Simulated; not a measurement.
Telling polymorphs of K₂ZrF₆ apart by ³⁹K

The numbers come from a DFT calculation (PBE, plane waves and PAW, scalar-relativistic, 420 eV cutoff). Q(³⁹K) = 60.30 mb, I = 3/2. The cells come from the COD and the Materials Project (computed, not necessarily observed phases), with the atoms as given or relaxed (PBE, cell held). Calculated pressures reach 3 GPa in size in them. Spin–orbit coupling is left out.

(1) Rank the structures by their largest ³⁹K |C_Q|, smallest first.
A. Cmcm, 18 atoms in the cell run; K site: 11 F at 2.70–3.35 Å; also 3 K at 3.44–3.54 Å
B. C2/c, 18 atoms in the cell run; K site: 10 F at 2.69–3.14 Å; also 2 K at 3.45–3.51 Å

## Answers

(1) A (0.712 MHz), B (1.59 MHz).

Time and hardware: of two timed runs behind this, the shorter took 44 s of wall time and the longer 70 s, on one thread of Arm Neoverse V1 or Intel Xeon 6975P-C (Granite Rapids). Shared hosts; development build.
